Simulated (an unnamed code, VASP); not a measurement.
**Two plane-wave programs on HfB**

The input INCAR:

```
SYSTEM = HfB
PREC = Accurate
ENCUT = 520
EDIFF = 1E-6
ISMEAR = 0
SIGMA = 0.1
LREAL = .FALSE.
LASPH = .TRUE.
NELM = 100
ALGO = Normal
ISIF = 2
LWAVE = .FALSE.
LCHARG = .TRUE.
GGA = PE
LELF = .TRUE.
LVHAR = .TRUE.
NBANDS = 14
```

KPOINTS

```
Automatic mesh
0
G
  6 6 6
  0 0 0
```

File POSCAR:

```
HfB
1.0
    2.7029948807      0.0000000000      0.0000000000
    0.0000000000      2.7029948807      0.0000000000
    0.0000000000      0.0000000000      3.8593514548
Hf B
1 1
Direct
    0.5000000000      0.5000000000      0.5000000000
    0.0000000000      0.0000000000      0.0000000000
```

Input for the unnamed code:

```yaml
crystal:
  lattice:
    - [2.7029948807, 0.0, 0.0]
    - [0.0, 2.7029948807, 0.0]
    - [0.0, 0.0, 3.8593514548]
  atoms:
    - { symbol: Hf, position: [0.5, 0.5, 0.5] }
    - { symbol: B, position: [0.0, 0.0, 0.0] }
basis:
  ecutwfc: 420
kpoints:
  mp_grid: { grid: [6, 6, 6] }
hamiltonian:
  xc: pbe
scf:
  occupations: { method: gaussian, width: 0.1 }
output:
  forces: true
  stress: true
  eigenvalues: true
```

Alike in both runs: task single point; functional PBE; k mesh 6 × 6 × 6; occupations gaussian, width 0.1 eV; no spin polarisation.

|  | VASP | unnamed code |
| --- | --- | --- |
| version | VASP 6.6.1 | unnamed code |
| potentials or method | VASP PAW PBE potentials, release 64 (Hf_pv, B) | scalar-relativistic, plane waves, PAW |
| plane-wave cutoff (eV) | 520 | 420 |
| valence electrons in the cell | 13 | 29 |

|  | VASP | unnamed code | unnamed code less VASP |
| --- | --- | --- | --- |
| gap on the k mesh at the Fermi level (eV) | none | none | - |
| pressure (GPa) | -5.9 | -5.3 | +0.58 |
| largest component of the traceless stress (GPa) | 27.88 | 28.05 | +0.176 |

A gap of «none» marks a metal or a gap that the smearing closes. With one functional, cell and mesh, what is left measures potentials, basis and numerics. The two sets of potentials don't hold the same shells in valence.

Caveats: the k mesh is coarse (spacing up to 0.39 Å⁻¹), so the values aren't converged. Spin-orbit coupling is left out, which matters for the levels of Hf.

Cost of the runs:

|  | unnamed code | VASP |
| --- | --- | --- |
| wall time | 1.8 s | not given |
| run on | 1 thread | 1 core |
| processor | not recorded | Intel Xeon 6975P-C (Granite Rapids) |
| launch command | `dft run input.yaml --threads 1 --pin off --max-ram 1331MiB --backend cpu --events-out ev --progress --plain --runs-dir out` | `mpirun -np 1 vasp_std > vasp.out` |

Each time is that of a single run on a shared host, so it is rough. A run may also have computed things that aren't shown. The unnamed code was a development build.
